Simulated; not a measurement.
**EuPb7Se4S4 with kpoints.mp_grid.shift changed**

All numbers are calculated (PBEsol+U (Eu 6 eV), collinear spin, no spin-orbit coupling; PAW set soft_2, 420 eV, k-mesh 3×3×4), not measured. These are the settings of the reference run.

Cell:

```
cell
1.0
    -8.4951    0.0001    0.0001
    -4.2475   -7.3536    0.0007
    -4.2476   -2.4518    6.9366
Pb Eu S Se
7 1 4 4
Direct
  0.7488 0.7461 0.2582
  0.2481 0.7457 0.2597
  0.7483 0.2455 0.2597
  0.2481 0.2454 0.2597
  0.7545 0.2514 0.7409
  0.2541 0.7520 0.7407
  0.7546 0.7520 0.7409
  0.2560 0.2531 0.7370
  0.0017 0.9989 0.4999
  0.4987 0.0023 0.5018
  0.0051 0.4962 0.5018
  0.4987 0.4962 0.5017
  0.5017 0.4990 0.9997
  0.0019 0.4986 0.9992
  0.5013 0.9994 0.9991
  0.0019 0.9994 0.9990
```

The reference run of this cell is solved again as a single point with these keys changed:

| key | reference run | changed run |
| --- | --- | --- |
| kpoints.mp_grid.shift | not typed | [0.5, 0.5, 0.5] |

Question: How does the changed run end?

Answer: 

```
                                    quantity  reference run  changed run
energy, changed less reference (meV an atom)              0         -0.3
                              pressure (GPa)            0.0          0.0
                        largest force (eV/Å)           0.01         0.01
                        gap on the mesh (eV)           0.26         1.03
                     moment of the cell (μB)           7.00         7.00
```

The energy moves by 0.3 meV an atom (0.00 eV for the cell); most telling is the gap on the mesh, from 0.26 to 1.03. It took 15 iterations. A gap taken on a mesh is an upper bound, since the band edges can lie between its points.

Caveats: the reference run: open f or d shells may hold a state above the lowest; a single point, atoms not relaxed again; semilocal functionals make gaps too small and can close them.

Of two timed runs behind this (inputs of 16 atoms), the shorter needed 66 s of wall time and the longer 3.9 min, on 8 threads of Arm Neoverse V2. Among them: PBEsol+U cell relaxation, 3.9 min. Launch command: `dft run input.yaml --threads 8 --pin off --max-ram 14336MiB --backend cpu --events-out ev --progress --plain --runs-dir out`. The hosts were shared, and the program was a development build.
